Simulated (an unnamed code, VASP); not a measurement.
# Na2CuH4C4O10 (Wheatleyite) in two plane-wave programs, part 2 of 4

Wanted: the spread between two codes on one cell, functional and k mesh.  The structure shown is the end of the unnamed-code relaxation below.

VASP 6.6.1 and the unnamed code.

So far: Set-up; the unnamed code: relaxation, PBEsol, DFT+U.

### Step 3. VASP: electric field gradients, PBEsol, DFT+U

Level of this step: PBEsol, DFT+U (Cu d 6 eV), spin-polarised from a ferromagnetic start; plane waves and PAW (Cu, Na_pv, O, C, H) (VASP).

The same cell, functional, mesh and smearing now go to VASP, with its own data sets and cutoff.

Lines of VASP's logs that name or quote its potential files are left out.

The input, INCAR:

```
SYSTEM = Na2CuH4C4O10
PREC = Accurate
ENCUT = 520
EDIFF = 1E-06
NELM = 100
ISMEAR = -1
SIGMA = 0.02
LREAL = Auto
ALGO = Fast
GGA = PS
NBANDS = 85
ISPIN = 2
MAGMOM = 0.62 0 0 0 0 0.01 0.01 0.01 0.01 0.06 0.06 0.05 0.05 -0 -0 -0 -0 0 0 0 0
LDAU = .TRUE.
LDAUTYPE = 2
LDAUL = 2 -1 -1 -1 -1
LDAUU = 6 0 0 0 0
LDAUJ = 0 0 0 0 0
LDAUPRINT = 1
LASPH = .TRUE.
LMAXMIX = 4
LORBIT = 11
LWAVE = .FALSE.
LCHARG = .FALSE.
KPAR = 4
ISIF = 2
LEFG = .TRUE.
```

The input, POSCAR:

```
Na2CuH4C4O10
1.0
    3.5760000000      0.0000000000      0.0000000000
   -1.7822440508      7.3194081451      0.0000000000
   -1.3347573701     -2.7014015615      8.9810122685
Cu Na O C H
1 2 10 4 4
Direct
    0.0000000000      0.0000000000      0.0000000000
    0.7028687179      0.2996913570      0.5748320338
    0.2971312821      0.7003086430      0.4251679662
    0.3080177869      0.3940307393      0.7514212736
    0.6919822131      0.6059692607      0.2485787264
    0.5703826947      0.0049698015      0.3579012989
    0.4296173053      0.9950301985      0.6420987011
    0.1224289326      0.3472067209      0.3960910069
    0.8775710674      0.6527932791      0.6039089931
    0.6739630847      0.9049030364      0.1276083107
    0.3260369153      0.0950969636      0.8723916893
    0.1914916067      0.2359613804      0.1622209655
    0.8085083933      0.7640386196      0.8377790345
    0.7355911077      0.0293044904      0.2556857780
    0.2644088923      0.9706955096      0.7443142220
    0.0400008422      0.2217194781      0.2759702616
    0.9599991578      0.7782805219      0.7240297384
    0.3523465300      0.3196485695      0.8211882887
    0.6476534700      0.6803514305      0.1788117113
    0.4773302417      0.5261507240      0.7979291853
    0.5226697583      0.4738492760      0.2020708147
```

The input, KPOINTS:

```
Automatic mesh
0
Gamma
6 3 3
0 0 0
```

The projector-augmented-wave data sets are Cu, Na_pv, O, C and H (PBE family, release 64).

Started as:

```sh
$ mpirun -np 4 vasp_std
```

Log:

```text
[banner, memory and clock lines left out]
running    4 mpi-ranks, on    1 nodes
 distrk:  each k-point on    1 cores,    4 groups
 distr:  one band on    1 cores,    1 groups

 POSCAR found type information on POSCAR CuNaO C H
 POSCAR found :  5 types and      21 ions
|                                                                             |
|               ----> ADVICE to this user running VASP <----                  |
|                                                                             |
|     You enforced a specific xc type in the INCAR file but a different       |
|     [... a line on the potential file left out ...]
|     I HOPE YOU KNOW WHAT YOU ARE DOING!                                     |
|                                                                             |

 LDA part: xc-table for (Slater+PW92), standard interpolation
 POSCAR, INCAR and KPOINTS ok, starting setup
 FFT: planning ... GRIDC
 FFT: planning ... GRID_SOFT
 FFT: planning ... GRID
 WAVECAR not read
 entering main loop
       N       E                     dE             d eps       ncg     rms          rms(c)
DAV:   1     0.120263303142E+04    0.12026E+04   -0.47551E+04  9584   0.132E+03
DAV:   2     0.529948613790E+02   -0.11496E+04   -0.10234E+04 10344   0.380E+02
DAV:   3    -0.136608024441E+03   -0.18960E+03   -0.18288E+03 10660   0.166E+02
DAV:   4    -0.145793526807E+03   -0.91855E+01   -0.90582E+01 12216   0.400E+01
DAV:   5    -0.146155107185E+03   -0.36158E+00   -0.36074E+00 14184   0.843E+00    0.231E+01
RMM:   6    -0.135195762629E+03    0.10959E+02   -0.32349E+01 13095   0.246E+01    0.946E+00
RMM:   7    -0.135247485544E+03   -0.51723E-01   -0.84064E+00 14490   0.141E+01    0.560E+00
RMM:   8    -0.135264001333E+03   -0.16516E-01   -0.16307E+00 15080   0.403E+00    0.342E+00
RMM:   9    -0.135269867103E+03   -0.58658E-02   -0.44430E-01 14728   0.287E+00    0.172E+00
RMM:  10    -0.135285523349E+03   -0.15656E-01   -0.13428E-01 15131   0.170E+00    0.366E-01
RMM:  11    -0.135288897067E+03   -0.33737E-02   -0.38963E-02 15066   0.581E-01    0.223E-01
RMM:  12    -0.135291407615E+03   -0.25105E-02   -0.70258E-03 15669   0.294E-01    0.123E-01
RMM:  13    -0.135292356969E+03   -0.94935E-03   -0.15775E-03 15782   0.153E-01    0.578E-02
RMM:  14    -0.135292832468E+03   -0.47550E-03   -0.75847E-04 14445   0.960E-02    0.376E-02
RMM:  15    -0.135292889857E+03   -0.57389E-04   -0.18640E-04 14831   0.596E-02    0.175E-02
RMM:  16    -0.135292921229E+03   -0.31372E-04   -0.10946E-04 14859   0.342E-02    0.119E-02
RMM:  17    -0.135292925544E+03   -0.43151E-05   -0.21882E-05 14347   0.163E-02    0.381E-03
RMM:  18    -0.135292926543E+03   -0.99926E-06   -0.62016E-06 12598   0.882E-03
ion   1
     0.0000000   -22.6178020   -10.9669585   -10.7710217    20.0190696    12.7886253
     0.0000464   -22.6178017   -10.9669583   -10.7710216    20.0190693    12.7886251
     0.0000639   -22.6178014   -10.9669582   -10.7710214    20.0190691    12.7886250
     0.0000880   -22.6178009   -10.9669580   -10.7710212    20.0190686    12.7886247
     0.0001211   -22.6177999   -10.9669575   -10.7710207    20.0190677    12.7886242

     0.0000000   -65.7141840   -29.7055366   -13.0970369    42.2857218    41.9110189
     0.0000464   -65.7163868   -29.7066681   -13.0985748    42.2880879    41.9121404
     0.0000639   -65.7177012   -29.7073451   -13.0994916    42.2894993    41.9128114
     0.0000880   -65.7198793   -29.7084679   -13.1010102    42.2918379    41.9139243
     0.0001211   -65.7234706   -29.7103210   -13.1035131    42.2956934    41.9157611

ion   2
     0.0000000     0.0320185     0.0316443     0.0379356    -0.0921366     0.0349816
     0.0000330     0.0320185     0.0316443     0.0379356    -0.0921366     0.0349816
     0.0000455     0.0320185     0.0316443     0.0379356    -0.0921366     0.0349816
     0.0000627     0.0320185     0.0316443     0.0379356    -0.0921366     0.0349816
     0.0000863     0.0320185     0.0316443     0.0379356    -0.0921366     0.0349816

     0.0000000     1.3711329     1.4599959     1.7965567    -4.1558590     1.4432052
     0.0000330     1.3711318     1.4599948     1.7965553    -4.1558558     1.4432041
     0.0000455     1.3711311     1.4599940     1.7965544    -4.1558537     1.4432034
     0.0000627     1.3711299     1.4599928     1.7965529    -4.1558501     1.4432021
     0.0000863     1.3711280     1.4599907     1.7965503    -4.1558443     1.4432001

ion   3
     0.0000000     0.0320185     0.0316443     0.0379356    -0.0921366     0.0349816
     0.0000330     0.0320185     0.0316443     0.0379356    -0.0921366     0.0349816
     0.0000455     0.0320185     0.0316443     0.0379356    -0.0921366     0.0349816
     0.0000627     0.0320185     0.0316443     0.0379356    -0.0921366     0.0349816
     0.0000863     0.0320185     0.0316443     0.0379356    -0.0921366     0.0349816

[...]
0.0000000    36.5132894   -24.6437668   -50.9392924    10.9546041   -10.9992189
     0.0000293    36.5132803   -24.6437595   -50.9392784    10.9546008   -10.9992165
     0.0000403    36.5132741   -24.6437546   -50.9392689    10.9545985   -10.9992149
     0.0000555    36.5132637   -24.6437463   -50.9392529    10.9545947   -10.9992122
     0.0000765    36.5132462   -24.6437323   -50.9392259    10.9545883   -10.9992076

ion  11
[...]
0.0000000    27.7658492     3.9065407    10.6003626   -23.1444668   -11.5467789
     0.0000266    27.7658470     3.9065404    10.6003621   -23.1444652   -11.5467780
     0.0000367    27.7658455     3.9065402    10.6003617   -23.1444641   -11.5467773
     0.0000505    27.7658429     3.9065399    10.6003610   -23.1444621   -11.5467762
     0.0000695    27.7658384     3.9065394    10.6003599   -23.1444589   -11.5467743

ion  15
     0.0000000    17.6931778     2.7013754     8.0413524   -15.7384303    -7.2008891
     0.0000266    17.6931777     2.7013754     8.0413524   -15.7384302    -7.2008890
     0.0000367    17.6931776     2.7013754     8.0413524   -15.7384302    -7.2008890
     0.0000505    17.6931775     2.7013754     8.0413523   -15.7384301    -7.2008890
     0.0000695    17.6931773     2.7013753     8.0413523   -15.7384299    -7.2008889

     0.0000000    27.7658492     3.9065407    10.6003626   -23.1444668   -11.5467789
     0.0000266    27.7658470     3.9065404    10.6003621   -23.1444652   -11.5467780
     0.0000367    27.7658455     3.9065402    10.6003617   -23.1444641   -11.5467773
     0.0000505    27.7658429     3.9065399    10.6003610   -23.1444621   -11.5467762
     0.0000695    27.7658384     3.9065394    10.6003599   -23.1444589   -11.5467743

ion  16
     0.0000000    15.0303601    11.3789338    10.8930185   -10.7621150    -9.9124036
     0.0000266    15.0303600    11.3789338    10.8930185   -10.7621150    -9.9124035
     0.0000367    15.0303600    11.3789337    10.8930185   -10.7621149    -9.9124035
     0.0000505    15.0303599    11.3789337    10.8930184   -10.7621149    -9.9124034
     0.0000695    15.0303597    11.3789335    10.8930183   -10.7621148    -9.9124033

     0.0000000    23.5935820    17.5861487    14.9948566   -15.4135383   -15.7723706
     0.0000266    23.5935802    17.5861474    14.9948557   -15.4135373   -15.7723694
     0.0000367    23.5935789    17.5861464    14.9948551   -15.4135366   -15.7723685
     0.0000505    23.5935767    17.5861448    14.9948540   -15.4135354   -15.7723669
     0.0000695    23.5935729    17.5861421    14.9948523   -15.4135334   -15.7723643

ion  17
     0.0000000    15.0303601    11.3789338    10.8930185   -10.7621150    -9.9124036
     0.0000266    15.0303600    11.3789338    10.8930185   -10.7621150    -9.9124035
     0.0000367    15.0303600    11.3789337    10.8930185   -10.7621149    -9.9124035
     0.0000505    15.0303599    11.3789337    10.8930184   -10.7621149    -9.9124034
     0.0000695    15.0303597    11.3789335    10.8930183   -10.7621148    -9.9124033

     0.0000000    23.5935820    17.5861487    14.9948566   -15.4135383   -15.7723706
     0.0000266    23.5935802    17.5861474    14.9948557   -15.4135373   -15.7723694
     0.0000367    23.5935789    17.5861464    14.9948551   -15.4135366   -15.7723685
     0.0000505    23.5935767    17.5861448    14.9948540   -15.4135354   -15.7723669
     0.0000695    23.5935729    17.5861421    14.9948523   -15.4135334   -15.7723643

ion  18
     0.0000000    -2.9883785    -8.7202195     0.5104072     1.6567904    -4.4771142
     0.0000116    -2.9883785    -8.7202195     0.5104072     1.6567904    -4.4771142
     0.0000158    -2.9883785    -8.7202195     0.5104072     1.6567904    -4.4771142
     0.0000215    -2.9883785    -8.7202194     0.5104072     1.6567904    -4.4771142
     0.0000293    -2.9883785    -8.7202194     0.5104072     1.6567904    -4.4771142

     0.0000000    -3.1260363    -9.1219109     0.5339187     1.7331094    -4.6833496
     0.0000116    -3.1260363    -9.1219109     0.5339187     1.7331094    -4.6833496
     0.0000158    -3.1260363    -9.1219109     0.5339187     1.7331094    -4.6833496
     0.0000215    -3.1260363    -9.1219109     0.5339187     1.7331094    -4.6833496
     0.0000293    -3.1260363    -9.1219108     0.5339187     1.7331094    -4.6833496

ion  19
     0.0000000    -2.9883785    -8.7202195     0.5104072     1.6567904    -4.4771142
     0.0000116    -2.9883785    -8.7202195     0.5104072     1.6567904    -4.4771142
     0.0000158    -2.9883785    -8.7202195     0.5104072     1.6567904    -4.4771142
     0.0000215    -2.9883785    -8.7202194     0.5104072     1.6567904    -4.4771142
     0.0000293    -2.9883785    -8.7202194     0.5104072     1.6567904    -4.4771142

     0.0000000    -3.1260363    -9.1219109     0.5339187     1.7331094    -4.6833496
     0.0000116    -3.1260363    -9.1219109     0.5339187     1.7331094    -4.6833496
     0.0000158    -3.1260363    -9.1219109     0.5339187     1.7331094    -4.6833496
     0.0000215    -3.1260363    -9.1219109     0.5339187     1.7331094    -4.6833496
     0.0000293    -3.1260363    -9.1219108     0.5339187     1.7331094    -4.6833496

ion  20
     0.0000000     5.0078841     6.7348811    -3.0643101     1.7990692    -5.4821717
     0.0000116     5.0078841     6.7348811    -3.0643101     1.7990692    -5.4821717
     0.0000158     5.0078841     6.7348811    -3.0643101     1.7990692    -5.4821717
     0.0000215     5.0078841     6.7348811    -3.0643101     1.7990692    -5.4821717
     0.0000293     5.0078841     6.7348811    -3.0643101     1.7990692    -5.4821717

     0.0000000     5.2385691     7.0451192    -3.2054656     1.8819422    -5.7347045
     0.0000116     5.2385691     7.0451192    -3.2054656     1.8819422    -5.7347045
     0.0000158     5.2385691     7.0451192    -3.2054656     1.8819422    -5.7347045
     0.0000215     5.2385691     7.0451192    -3.2054656     1.8819422    -5.7347045
     0.0000293     5.2385691     7.0451192    -3.2054656     1.8819422    -5.7347045

ion  21
     0.0000000     5.0078841     6.7348811    -3.0643101     1.7990692    -5.4821717
     0.0000116     5.0078841     6.7348811    -3.0643101     1.7990692    -5.4821717
     0.0000158     5.0078841     6.7348811    -3.0643101     1.7990692    -5.4821717
     0.0000215     5.0078841     6.7348811    -3.0643101     1.7990692    -5.4821717
     0.0000293     5.0078841     6.7348811    -3.0643101     1.7990692    -5.4821717

     0.0000000     5.2385691     7.0451192    -3.2054656     1.8819422    -5.7347045
     0.0000116     5.2385691     7.0451192    -3.2054656     1.8819422    -5.7347045
     0.0000158     5.2385691     7.0451192    -3.2054656     1.8819422    -5.7347045
     0.0000215     5.2385691     7.0451192    -3.2054656     1.8819422    -5.7347045
     0.0000293     5.2385691     7.0451192    -3.2054656     1.8819422    -5.7347045

   1 F= -.13529293E+03 E0= -.13529293E+03  d E =-.418830E-11  mag=     1.0000
```

[end of part 2 of 4]

[Lines on the potential files, build, host, timing and source positions are cut from VASP's logs without a mark.]

[Logs are printed without paths, hosts, clocks, repeated set-up lines and the standing remarks that a program may print on its own settings, such as how far it seeks lower states.]

[Hosts, paths, dates, database ids (printed as entryN), source tags and the programs' standing remarks are cut or masked in the printed files.]
